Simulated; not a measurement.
## Defect calculation, host GeS

These are results of an electronic-structure code, DFT PBE, scalar-relativistic, plane waves, PAW, not measurements. Settings: 420 eV cutoff, 2×2×2 k-mesh, shifted by half a step, Gaussian smearing of 0.01 eV, collinear spin in charge 0 alone.

Host crystal, relaxed:

```yaml
crystal:
  lattice:
    - [10.78541, 0.00000, 0.00000]
    - [0.00000, 3.66482, 0.00000]
    - [0.00000, 0.00000, 4.45824]
  atoms:
    - { symbol: Ge, position: [0.87403, 0.25000, 0.36452] }
    - { symbol: Ge, position: [0.12597, 0.75000, 0.63548] }
    - { symbol: Ge, position: [0.62597, 0.75000, 0.86452] }
    - { symbol: Ge, position: [0.37403, 0.25000, 0.13548] }
    - { symbol: S, position: [0.65293, 0.25000, 0.50257] }
    - { symbol: S, position: [0.34707, 0.75000, 0.49743] }
    - { symbol: S, position: [0.84707, 0.75000, 0.00257] }
    - { symbol: S, position: [0.15293, 0.25000, 0.99743] }
```

Supercell of 32 atoms, rows in host cell vectors: 0 2 -1; 0 -2 -1; -1 0 0. Atoms relax at the host's cell from a start displaced at random by 0.06 Å near the defect, so other minima may exist. The cell is small, so energies carry finite-size errors of tenths of an eV. The host's Kohn–Sham gap is 1.24 eV. Atoms are taken from and returned to the elements' standard states. Charged cells are corrected for image charges with the computed static dielectric tensor (mean 19.2) and aligned with the host's potential at far atoms (alignment terms reach 0.17 eV; the program doubts the alignment in some charges, where it is up to 0.17 eV). No band-filling term is added, and the Fermi level counts from the host's valence band top.

Starting moments were lost in some runs.

The defect is an interstitial at (0.045, 0.750, 0.150) of the host cell.

| charge | E_f at the valence band top (eV) | over the neutral state (eV) | moment (μB) | largest move (Å) | atoms near the site |
| --- | --- | --- | --- | --- | --- |
| 0 | -1.07 | 0.00 | 0.00 | 0.70 | 1 Ge at 1.90 Å, 1 S at 2.56 Å, 1 Ge at 2.75 Å, 1 Ge at 2.77 Å, 2 S at 2.78 Å, 1 Ge at 2.88 Å |
| -1 | -0.89 | 0.18 | 0.00 | 0.53 | 1 Ge at 1.94 Å, 1 S at 2.57 Å, 1 Ge at 2.66 Å, 2 S at 2.70 Å, 1 Ge at 2.70 Å, 1 Ge at 2.71 Å |

Among the charges computed the stable one is 0 at the valence band top, changing to -1 at 0.18 eV. In charge 0 the cell has partly filled bands: a level of the defect may be part filled, the carrier may sit in the host's bands, or levels may cross between the k points, so transitions that involve it are doubtful. Other sites of the defect weren't tried.

Task: Which element is it? Judge by the nearest distance in charge 0 and covalent radii.
A. K
B. Nb
C. Ta
D. F
E. Hg

Result: D. The nearest neighbour is Ge at 1.90 Å, and the summed covalent radii with Ge are 1.77 Å for F, 2.52 Å for Hg, 3.23 Å for K, 2.84 Å for Nb, 2.90 Å for Ta, so F fits best. Bonds can miss such sums by a tenth of an ångström or more.

Timing: 6 of the runs behind this (inputs of 2 to 33 atoms) needed 1.4 s to 20 min of wall time each (median 16 s), on 1 to 10 threads of Arm Neoverse V1 or Intel Xeon Platinum 8259CL (Skylake/Cascade Lake), where recorded. Among them: PBE single point (32 atoms), 7.3 s on 4 threads; PBE relaxation (2 runs, 33 atoms), 4.8 to 20 min each on 4 threads. Launch command of the longest: `dft run input.yaml --threads 4 --pin off --max-ram 10240MiB --backend cpu --events-out ev --progress --plain --runs-dir out`. Each time covers all that its run computed. Some machines were shared, and the program was a development build.
